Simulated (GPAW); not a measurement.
Runs of GPAW 26.7.0 on ZnS (Wurtzite-2H). Symmetry: P6_3mc, No. 186, hexagonal system. The conventional cell has a = 3.811 Å, b = 3.811 Å, c = 6.234 Å, α = 90.00°, β = 90.00°, γ = 120.00°. Around Zn (site symmetry 3m) lie 4 S at 2.31 to 2.40 Å. S (site symmetry 3m) has 4 Zn at 2.31 to 2.40 Å as nearest neighbours. 

| task | level | potentials or basis | cell | k mesh | cutoff (eV) | smearing | maxiter | band path | band points | data set | response ecut | gap on the mesh (eV) | pressure (GPa) | largest force (eV/Å) |
| --- | --- | --- | --- | --- | --- | --- | --- | --- | --- | --- | --- | --- | --- | --- |
| band structure | r2SCAN | GPAW PAW data sets (gpaw-data 1.2.1), pw | as given | 6 × 6 × 3 | 600 | fermi-dirac 0.05 eV | 150 | GMKGALHA,LM,KH | 80 | - | - | 2.82 | -0.3 | 0.31 |
| band structure | PBE | JTH PAW 2.0, PBE, pw | as given | 6 × 6 × 3 | 600 | fermi-dirac 0.05 eV | 150 | GMKGALHA,LM,KH | 80 | S jth, Zn jth | - | (a) | 1.8 | (b) |
| dielectric tensor | PBE | GPAW PAW data sets (gpaw-data 1.2.1), pw | as given | 7 × 7 × 4 | 450 | fermi-dirac 0.001 eV | 150 | - | - | - | 80 eV | 2.24 | - | - |
| single point | PBE | GPAW PAW data sets (gpaw-data 1.2.1), pw | as given | 7 × 7 × 4 | 450 | fermi-dirac 0.05 eV | 120 | - | - | - | - | 2.24 | 1.9 | (c) |
| relaxation of cell and atoms | TPSS | GPAW PAW data sets (gpaw-data 1.2.1), pw | relaxed | 6 × 6 × 3 | 600 | fermi-dirac 0.05 eV | 150 | - | - | - | - | 2.24 | 0.0 | 0.02 |

Alike in all rows: no spin polarisation.

Task: Fill in the values left out.

Result: (a) 2.25; (b) 0.32; (c) 0.33.

Caveats: the PAW data sets were made with another functional, which shifts forces and pressure a little (some runs); the program truncates these outside data sets (some runs); the long-wavelength limit can be off by several per cent where d states take part (some runs); an odd mesh through Γ misses points on the zone boundary, where band edges often lie (some runs); the cutoff is short for stress and forces, so pressures can be off by a GPa or more (some runs); the real-space grid changes only in steps as the cell moves (some runs).

Cost: 5 timed runs behind this (inputs of 4 atoms) needed 20 s to 31 min of wall time each (median 6.2 min), on one thread of AMD EPYC 7R13 (Zen 3) or Arm Neoverse V2. Among them: PBE single point, 20 s; PBE band structure, 2.6 min; r2SCAN band structure, 6.2 min; TPSS cell relaxation, 31 min. The times give a sense of scale, and aren't a controlled comparison. The hosts were shared with other jobs, which can slow a run.
